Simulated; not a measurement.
Runs of the program on TePt. The structure is trigonal, space group R-3m (No. 166). Conventional cell: a = 3.963 Å, b = 3.963 Å, c = 19.983 Å, α = 90.00°, β = 90.00°, γ = 120.00°. Around Pt (site symmetry 3m) lie 3 Te at 2.59 Å and 3 Pt at 2.72 Å. Around Te (site symmetry 3m) lie 3 Pt at 2.59 Å.

```csv
task,level,k mesh,smearing,atoms under strain,gap on the mesh (eV),pressure (GPa),largest force (eV/Å)
elastic constants,PBEsol,6 × 6 × 6,fermi-dirac 0.05 eV,clamped,none,(a),0.23
single point,PBE,8 × 8 × 8,gaussian 0.1 eV,-,none,5.0,0.38
electron localisation function,PBE+D3(BJ),8 × 8 × 8,fermi-dirac 0.1 eV,-,none,(c),0.39
phonons,PBEsol,6 × 6 × 6,fermi-dirac 0.05 eV,-,none,-,-
single point,PBEsol,8 × 8 × 8,gaussian 0.05 eV,-,none,-0.4,(b)
```

Alike in all rows: potentials or basis built-in PAW; no spin polarisation; cell as given; cutoff (eV) 420.

Estimate the missing entries.

(a) -0.2; (b) 0.19; (c) 0.9.

Caveats: the PAW data sets come from PBE, with cores solved anew for the run's functional, which leaves a small shift of forces and pressure (some runs); elastic constants of metals need much finer meshes, so these are rough (some runs); pairwise dispersion overbinds metals, which lowers pressure and volume (some runs).

A k mesh can miss the band edges, and the runs leave out spin-orbit coupling on Pt, Te.

A gap of «none» marks a metal or a gap under the smearing width.

Timing: 5 timed runs behind this needed 3.5 to 50 s of wall time each (median 4.4 s), on 2 threads of Intel Xeon 6975P-C (Granite Rapids). Among them: PBEsol single point (4 atoms), 3.5 s; PBE single point (4 atoms), 4.4 s; PBEsol elastic-constant run (4 atoms), 22 s; PBEsol phonon run, 50 s. This isn't a like-for-like benchmark. The hosts were shared, and the program was a development build.
